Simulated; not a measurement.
The system is ZrBrN.

```
CELL_PARAMETERS angstrom
3.61974 0.00000 0.00000
0.00000 4.11929 0.00000
0.00000 0.00000 9.02239
ATOMIC_POSITIONS crystal
Zr 0.50000 0.00000 0.90199
Zr 0.00000 0.50000 0.09801
Br 0.50000 0.50000 0.32986
Br 0.00000 0.00000 0.67014
N 0.50000 0.50000 0.96949
N 0.00000 0.00000 0.03051
```

The cell is a database's computed one.

Base run:

- Program: an electronic-structure code
- Functional: r2SCAN
- Potentials or basis: built-in PAW
- Cutoff: 500 eV
- Density cutoff: 2000 eV
- k mesh: 8 × 6 × 4
- Occupations: fixed
- Spin: no spin polarisation

Its results: band gap on the k mesh 2.21 eV, direct; pressure -0.1 GPa; largest force 0.041 eV/Å.

Q: The run is repeated on the same cell with these changes: functional from r2SCAN to LDA; cutoff from 500 eV to 420 eV; density cutoff from 2000 eV to 1680 eV; level from r2scan to lda. What comes out?

A: Band gap on the k mesh 1.73 eV, direct; pressure -4.5 GPa; largest force 0.361 eV/Å.

Caveats: the PAW data sets come from PBE, with cores solved anew for the run's functional, which leaves a small shift of forces and pressure.

Not every run made on this cell is shown here.

Wall-clock times with 6 atoms in the input: LDA band structure, 6 s; r2SCAN band structure, 13 s. They ran on 2 threads of AMD EPYC 7R13 (Zen 3). Each time covers all that its run computed. The hosts were shared with other jobs. The program was a development build.
